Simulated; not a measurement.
# SiO2 with Br replacing O: what each run costs

SiO2 with Br replacing O, cell charge +1. Cell: 54 atoms, space group P1, a = 8.514 Å, b = 8.514 Å, c = 10.818 Å, α = 90.00°, β = 90.00°, γ = 120.00°.

All runs are DFT with the program on 4 threads of Arm Neoverse N1 (aarch64; 40 cores open to the job, memory cap 8.0 GiB, no GPU), a shared host.

Question: Rank the runs by wall time, shortest first.
A. relaxation of the ions, PBE, 420 eV, 3×3×2 k-points, smearing 0.01 eV
B. single point, PBE, 420 eV, 3×3×2 k-points, smearing 0.01 eV
C. single point at relaxed positions, r2SCAN, 500 eV, 3×3×2 k-points, smearing 0.01 eV

Answer: B (2.5 min, 3.1 GiB), C (4.6 min, 4.7 GiB), A (11 min, 3.5 GiB).
